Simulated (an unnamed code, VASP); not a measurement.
**SnS: VASP beside the unnamed code**

```
Sn S
1.0
     0.00000    2.86081    2.86081
     2.86081    0.00000    2.86081
     2.86081    2.86081    0.00000
Sn S
1 1
Cartesian
  2.8608 2.8608 2.8608
  0.0000 0.0000 0.0000
```

Change from the starting cell: volume scaled by 0.96.

Alike in both runs: task single point; functional PBE; k mesh 8 × 8 × 8; occupations fermi-dirac, width 0.05 eV; no spin polarisation.

|  | VASP | unnamed code |
| --- | --- | --- |
| version | VASP 6.6.1 | unnamed code |
| potentials or method | VASP PAW PBE potentials, release 64 (Sn_d, S) | unnamed-code PAW |
| plane-wave cutoff (eV) | 520 | 420 |
| valence electrons in the cell | 20 | 20 |

|  | VASP | unnamed code | unnamed code less VASP |
| --- | --- | --- | --- |
| gap on the k mesh at the Fermi level (eV) | 0.68 | 0.68 | 0.000 |
| least direct gap on the mesh (eV) | 0.84 | 0.84 | +0.002 |
| pressure (GPa) | 3.9 | 3.9 | +0.05 |

With one functional, cell and mesh, what is left measures potentials, basis and numerics.

Caveats: spin-orbit coupling is left out, which moves the levels of the heavy elements. A k mesh can miss the band edges.

Time and hardware:

- unnamed code: 1.4 s of wall time on 1 thread of an Intel Xeon at 2.3 GHz, started by `dft run input.yaml --threads 1 --pin off --max-ram 3584MiB --backend cpu --events-out ev --progress --plain --runs-dir out`.

Each time is that of a single run on a shared host, so it is rough. A time includes anything else that the run computed. The unnamed code was a development build. These times show the scale of the cost.
